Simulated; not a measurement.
Crystal: AgRh.

```
Ag Rh
1.0
     2.77759    0.00000    0.00000
    -1.38879    2.40546    0.00000
     0.00000    0.00000    4.80860
Ag Rh
1 1
Direct
  0.00000 0.00000 0.50000
  0.66667 0.33333 0.00000
```

The cell comes from a database or a generator and needn't be the stable form of this composition.

Program: an electronic-structure code. Alike in all runs: no spin polarisation; cell as given; k mesh 11 × 11 × 6; cutoff (eV) 263; basis error allowed 0.001 eV/atom.

Problem. Order these runs on this cell by their pressure, lowest first.
A. level PBEsol; potentials or basis all-electron LAPW, non-relativistic; smearing fermi-dirac 0.05 eV
B. level PBEsol; potentials or basis all-electron LAPW, scalar-relativistic; smearing gaussian 0.02 eV
C. level r2SCAN; potentials or basis all-electron LAPW, scalar-relativistic; smearing fermi-dirac 0.05 eV
D. level LDA; potentials or basis all-electron LAPW, scalar-relativistic; smearing fermi-dirac 0.05 eV

Solution. D (-15.6 GPa), B (-10.7 GPa), C (-6.5 GPa), A (-2.5 GPa).

Caveats: relativity is left out, which matters for the heavier elements (some runs).

Not every run made on this cell is shown here.

Wall-clock times with 2 atoms in the input: PBEsol single point, 17 s; PBEsol band structure, 21 s; LDA band structure, 43 s; r2SCAN band structure, 51 s. They ran on one thread of Arm Neoverse V2 or Intel Xeon 6975P-C (Granite Rapids). Each time covers all that its run computed. The hosts were shared, so the times are rough. The program was a development build.
